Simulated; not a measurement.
**Pressure against volume: YbS**

```
Yb S
1.0
     0.00000    2.83850    2.83850
     2.83850    0.00000    2.83850
     2.83850    2.83850    0.00000
Yb S
1 1
Cartesian
  2.8385 2.8385 2.8385
  0.0000 0.0000 0.0000
```

The geometry is COD entry 1538573, unchecked; take it as a test cell.

Semilocal functionals without a Hubbard term describe localised f shells poorly; where the shell is localised, the real material differs.

No spin–orbit coupling, which matters for the heavy atoms here.

Levels of theory: DFT, PBE, all-electron LAPW, scalar-relativistic; DFT, PBE, PAW with the program's default frozen-core files, scalar-relativistic.

For LAPW: a Γ-centred 11×11×11 k mesh, Fermi–Dirac smearing of 0.03 eV, basis error target 1 meV/atom, no spin polarisation. PAW takes a cutoff of 420 eV at this cell. The runs share mesh, smearing and spin set-up. Plane-wave (PAW) pressures include the program's estimate of the Pulay term.

The cell above is scaled evenly, with fractional coordinates and shape held.

Question: Estimate the equilibrium volume and bulk modulus that LAPW (all electrons) gives for this fixed shape.

Answer: V0 = 21.75 Å³/atom, B0 = 61 GPa, B0′ = 4.5, from a third-order Birch–Murnaghan fit to these pressures:
| V/V(cell) | V (Å³/atom) | P, LAPW (GPa) | P, PAW (GPa) | free energy over the lowest listed, PAW (meV/atom) |
| --- | --- | --- | --- | --- |
| 0.9405 | 21.509 | 0.69 | 0.66 | 0.0 |
| 0.9700 | 22.184 | -1.16 | -1.18 | 1.2 |
| 1.0000 | 22.870 | -2.75 | -2.77 | 9.8 |
| 1.0300 | 23.556 | -4.08 | -4.11 | 24.6 |
| 1.0600 | 24.242 | -5.21 | -5.23 | 44.6 |

PAW's V0 lies -0.04 % from the all-electron value and its B0 0.1 %. Symmetry fixes shape and coordinates here, so this is the relaxed modulus.

Cost: 10 timed runs behind this (inputs of 2 atoms) took 4.8 to 28 s of wall time each (median 18 s), on one thread (processor not recorded). The program was a development build.
